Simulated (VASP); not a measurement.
LaBi:

```xyz
2
Lattice="0.0000 3.2825 3.2825 3.2825 0.0000 3.2825 3.2825 3.2825 0.0000" Properties=species:S:1:pos:R:3 pbc="T T T"
La    0.0000    0.0000    0.0000
Bi    3.2825    3.2825    3.2825
```

```yaml
Program: VASP 6.6.1
Task: relaxation of cell and atoms
Functional: r2SCAN
Potentials_or_basis: VASP PAW PBE potentials, release 64 (La, Bi_d)
Cutoff: 600 eV
k_mesh: 10 × 10 × 10
Occupations: methfessel-paxton, width 0.1 eV
Spin: no spin polarisation
```

At the start: pressure 2.4 GPa; volume 35.37 Å³/atom.

Task: How do energy, volume and symmetry change on relaxing?

Result: Over 3 steps the energy falls by 10.6 meV/atom and the volume is 36.89 Å³/atom (+4.3 %); space group Fm-3m (No. 225, to 0.05 Å).

Step by step:
| step | energy change (eV) | largest force (eV/Å) | pressure (GPa) | volume (Å³) |
| --- | --- | --- | --- | --- |
| 1 | 0.0000 | 0.0000 | 2.36 | 70.74 |
| 2 | -0.0089 | 0.0000 | -1.65 | 76.21 |
| 3 | -0.0213 | 0.0000 | 0.00 | 73.77 |

Final structure:
```
CELL_PARAMETERS angstrom
0.00000 3.32881 3.32881
3.32881 0.00000 3.32881
3.32881 3.32881 0.00000
ATOMIC_POSITIONS crystal
La 0.00000 0.00000 0.00000
Bi 0.50000 0.50000 0.50000
```

Caveat: the PAW data sets were made with another functional, which shifts forces and pressure a little.

Cost: the r2SCAN cell relaxation behind this (2 atoms in its input) took 8.7 min of wall time on one MPI rank of Intel Xeon 6975P-C (Granite Rapids). The command was `mpirun -np 1 vasp_std > vasp.out`. The host was shared, so the time is rough.
